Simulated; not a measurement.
Input and command of a plane-wave DFT calculation:

```yaml
crystal:
  lattice:
    - [7.7347822761, 0.0, 0.0]
    - [0.0, 5.4693169984, 0.0]
    - [0.0, 0.0, 23.801086707]
  atoms:
    - { symbol: Ca, position: [0.25, 0.5, 0.3361191066] }
    - { symbol: Ca, position: [0.75, 0.5, 0.3361191066] }
    - { symbol: F, position: [0.5, 0.75, 0.3361191066] }
    - { symbol: F, position: [0.0, 0.75, 0.3361191066] }
    - { symbol: F, position: [0.5, 0.25, 0.3361191066] }
    - { symbol: F, position: [0.0, 0.25, 0.3361191066] }
    - { symbol: Ca, position: [0.5, 0.0, 0.41736311] }
    - { symbol: Ca, position: [0.0, 0.0, 0.41736311] }
    - { symbol: F, position: [0.75, 0.25, 0.41736311] }
    - { symbol: F, position: [0.25, 0.25, 0.41736311] }
    - { symbol: F, position: [0.75, 0.75, 0.41736311] }
    - { symbol: F, position: [0.25, 0.75, 0.41736311] }
    - { symbol: Ca, position: [0.75, 0.5, 0.5026531809] }
    - { symbol: Ca, position: [0.25, 0.5, 0.5026531809] }
    - { symbol: F, position: [0.0, 0.7487728089, 0.4986803013] }
    - { symbol: F, position: [0.5, 0.7487728089, 0.4986803013] }
    - { symbol: F, position: [0.0, 0.2512271911, 0.4986803013] }
    - { symbol: F, position: [0.5, 0.2512271911, 0.4986803013] }
    - { symbol: Ca, position: [0.0, 0.0, 0.5740209886] }
    - { symbol: Ca, position: [0.5, 0.0, 0.5740209886] }
    - { symbol: F, position: [0.25, 0.2382663608, 0.5814711828] }
    - { symbol: F, position: [0.75, 0.2382663608, 0.5814711828] }
    - { symbol: F, position: [0.25, 0.7617336392, 0.5814711828] }
    - { symbol: F, position: [0.75, 0.7617336392, 0.5814711828] }
    - { symbol: O, position: [0.75, 0.7617336392, 0.6890292969] }
    - { symbol: H, position: [0.6398901832, 0.6693754994, 0.6890292969] }
    - { symbol: H, position: [0.7143549979, 0.9356404633, 0.6890292969] }
basis:
  ecutwfc: 420
kpoints:
  mp_grid: { grid: [2, 3, 1] }
hamiltonian:
  xc: pbe
  dispersion: d3bj
scf:
  occupations: { method: gaussian, width: 0.05 }
output:
  forces: true
  eigenvalues: true
  write_density: true
  write_potential: true
  elf: true
  volumetric_format: npy
relax:
  adjacent_minimum: "off"
  f_tol: 0.04
  max_steps: 100
  constraints: [{ sites: [0, 1, 2, 3, 4, 5, 6, 7, 8, 9, 10, 11] }]
efield:
  axis: 3
  dipole_correction: true
  ramp_width: 0.04
```

```bash
dft run input.yaml --threads 4 --pin off --max-ram 10240MiB --backend cpu --events-out ev --progress --plain --runs-dir out
```

Processor: Arm Neoverse V1, 4 threads, on a host shared with other jobs.

**Question.** How long does it run, and how much memory does it take?

**Answer.** About 9 min on 4 threads of Arm Neoverse V1 (shared host), peak memory 2.1 GiB. It solves 127 bands at 4 k points (the mesh reduced by the symmetry that the task leaves, which can be less than the crystal's) with about 19637 plane waves, in 126 SCF iterations over 22 ionic steps.
